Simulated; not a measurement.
# What DFT gives for SbSBr

```xyz
12
Lattice="8.2336 0.0000 0.0000 0.0000 9.7587 0.0000 0.0000 0.0000 3.9573" Properties=species:S:1:pos:R:3 pbc="T T T"
Sb    0.9922    1.2940    0.9893
Sb    7.2415    8.4647    2.9680
Sb    5.1090    3.5854    0.9893
Sb    3.1247    6.1734    2.9680
Br    4.2263    8.0285    0.9893
Br    4.0073    1.7302    2.9680
Br    0.1095    6.6096    0.9893
Br    8.1241    3.1491    2.9680
S     6.8965    0.4450    0.9893
S     1.3371    9.3137    2.9680
S     2.7797    4.4344    0.9893
S     5.4540    5.3244    2.9680
```

Single point with PBE, no spin polarisation. Cutoff 420 eV, PAW datasets, 3×3×7 Γ-centred k mesh, cold filling (width 0.0646 eV).

(1) What is the character of the valence top and the conduction bottom?

(2) Is it stable against the elements?

(3) What is the band gap?

(4) Is the cell too large or too small?

(5) What do density and ELF say about some of the short contacts?

Origin: a database entry at a rescaled volume. Caveats: no spin-orbit coupling, which can shift this gap by tenths of an eV.

## Answers

(1) Within 0.7 eV of the edges, the states project mainly on Br p (40 %), S p (38 %) and Sb s (13 %) below the gap and on Sb p (62 %) above it.

(2) -0.43 eV an atom against the elements' usual phases (free molecules for gases, crystals otherwise, with no correction for O₂ or N₂), so it is bound against them; other compounds may still compete. Relaxing would lower it.

(3) The gap is 1.68 eV, indirect (the least direct gap found is 1.83 eV). A semilocal functional usually gives too small a gap.

(4) The pressure is 2.7 GPa (compression positive), so with the atoms held at these fractions the cell would first expand.

(5) Sb–S at 2.48 Å: least valence density 0.56 e/Å³ and ELF 0.55 there. Br–Sb at 2.93 Å: least valence density 0.26 e/Å³ and ELF 0.35 there. Br–S at 3.44 Å: least valence density 0.08 e/Å³ and ELF 0.06 there, a closed-shell (ionic or weak) contact. Both are smooth PAW fields, read partly inside the augmentation spheres.

Time and hardware: the run behind this (12 atoms in its input) took 3.6 min on one thread (processor not recorded). The program was a development build.
